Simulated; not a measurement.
# Energy ranking of YGa2 structures

Theory: DFT PBE, scalar-relativistic, plane waves, PAW. Settings: cutoff 420 eV, Γ-centred meshes no coarser than 0.19 Å⁻¹ for metals and 0.3 Å⁻¹ for insulators (2π included), Gaussian smearing.

Temperature and zero-point effects are left out. The comparison covers the computed candidates alone. The k mesh leaves about 4 meV/atom of noise in metals. No run is spin-polarised.

```csv
#,started from,space group,atoms,V (Å³/atom),ΔE (meV/atom),gap on mesh (eV)
1,database cell,P6/mmm (No. 191),3,21.1,0,0.00
2,MoSi2 (C11b) type,I4/mmm (No. 139),3,21.1,277,0.00
3,"cadmium chloride type, changed",R-3m (No. 166),3,24.0,302,0.00
4,"rutile type, changed",P4_2/mnm (No. 136),6,29.6,793,0.00
```

The lowest structure: Space group P6/mmm (No. 191), hexagonal, a = 4.218 Å, c = 4.113 Å. Around Y lie 12 Ga at 3.19 Å; around Ga lie 3 Ga at 2.44 Å. Its energy against the elements is -0.66 eV/atom. Formation energies are uncorrected and refer to the lowest elemental structures computed at the same level.

```xyz
3
Lattice="4.2184 0.0000 0.0000 -2.1092 3.6532 0.0000 0.0000 0.0000 4.1128" Properties=species:S:1:pos:R:3 pbc="T T T"
Y     0.0000    0.0000    0.0000
Ga    0.0000    2.4355    2.0564
Ga    2.1092    1.2177    2.0564
```

The second: Space group I4/mmm (No. 139), tetragonal, a = 3.418 Å, c = 10.851 Å. Y is coordinated by 8 Ga at 3.16 Å, 2 Ga at 3.40 Å and 4 Y at 3.42 Å; Ga is coordinated by 4 Ga at 2.78 Å, 4 Y at 3.16 Å, 1 Y at 3.40 Å and 4 Ga at 3.42 Å.

Run times: 11 of the runs behind this (inputs of 2 to 6 atoms) took 7.2 s to 4.4 min of wall time each (median 42 s), on 1 to 2 threads of various AMD EPYC, Arm Neoverse and Intel Xeon processors (where recorded). Launch command of the longest: `dft run input.yaml --threads 1 --pin off --max-ram 2560MiB --backend cpu --events-out ev --progress --plain --runs-dir out`. Some hosts were shared with other jobs. The program was a development build.
